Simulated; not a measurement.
**Migration of Na in BP**

Method: DFT PBE, scalar-relativistic, plane waves, PAW. Settings: 420 eV cutoff, 2×2×2 k-mesh, shifted by half a step, Gaussian smearing of 0.02 eV, no spin polarisation.

Host crystal, relaxed:

```
B P
1.0
     0.00000    2.27410    2.27410
     2.27410    0.00000    2.27410
     2.27410    2.27410    0.00000
B P
1 1
Cartesian
  0.0000 0.0000 0.0000
  1.1370 1.1370 1.1370
```

In a supercell of 32 host sites with charge +1, interstitial Na hops to an equivalent place, moving 3.22 Å between the relaxed ends. Climbing-image nudged elastic band at fixed cell with images 0 (start) to 4 (end), the path measured over all atoms, converged to 0.05 eV/Å; the order of the saddle wasn't checked, and the small cell leaves errors of about a tenth of an eV.

Supercell rows in host cell vectors: 1 1 1; 1 -3 1; 1 1 -3. Na was set at (0.500, 0.500, 0.500) of the host cell.

At the relaxed start Na has 4 P at 2.17 Å, 6 B at 2.34 Å.

(1) How high is the barrier, and where does the atom pass?

## Answers

(1) 1.26 eV at image 1, where Na has 3 B at 2.08 Å, 3 P at 2.14 Å. An image lies below the start, so the start isn't the lowest place along this path.

A run of the PBE path search behind this (33 atoms in its input) took 94 s of wall time on 4 threads of Intel Xeon Platinum 8559C (Emerald Rapids), with a peak memory of 1.6 GiB. Launch command: `dft run input.yaml --threads 4 --pin off --max-ram 8192MiB --backend cpu --events-out ev --progress --plain --runs-dir out`. The machine was shared with other jobs. The program was a development build.
